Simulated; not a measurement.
**OsSb2: the gap under strain**

OsSb2, Pnnm, a = 5.918 Å, b = 6.649 Å, c = 3.188 Å. The structure is a COD entry; whether it is the stable form wasn't checked. The program: LDA, PAW, 420 eV, Γ-centred 6×6×12 mesh on 6 atoms, Gaussian smearing 0.02 eV; no spin polarisation. Series: strain along c alone, the other axes held, atoms relaxed; x is the strain in per cent. The gap is sought over the whole zone.

| x (%) | gap y (eV) |
| --- | --- |
| -6.0 | 0.405 |
| -4.0 | 0.370 |
| -2.0 | 0.337 |
| 0.0 | 0.307 |
| 2.0 | 0.278 |
| 4.0 | 0.251 |
| 6.0 | ? |

Task: Fit y = E0 + c1 x + c2 x² to the other rows, give the deformation potential for this strain, and predict the missing gap.

Result: Least squares on the rows shown. y = 0.3066 − 0.01487 x + 0.0002500 x². The deformation potential is 100 c1 = -1.49 eV per unit strain. At x = 6.0 the fit asked for gives 0.226 eV. The run gave 0.152 eV, so the fit is 0.074 eV too high, 29 % of the span of the series, against an rms of 0.0002 eV on the fitted rows. The row lies outside the fitted range. With a term in x³ added, a fit to the same known rows predicts 0.225 eV, no real gain. The records add, with no proof that it causes the miss: a band edge sits at another point of the zone than in the run one row up.

Spin-orbit coupling is left out, which matters for the bands of heavy elements. Semilocal functionals give gaps under the measured ones; changes of the gap mostly carry over better.

Cost: 14 of the runs behind this (inputs of 6 atoms) needed 46 s to 3 min of wall time each (median 2.1 min), on one thread of Arm Neoverse V1. Of these: LDA single point, 46 s; LDA relaxation (6 runs), 2.5 to 3 min each. The times give a sense of scale, and aren't a controlled comparison. The hosts were shared, so the times are rough. The program was a development build.
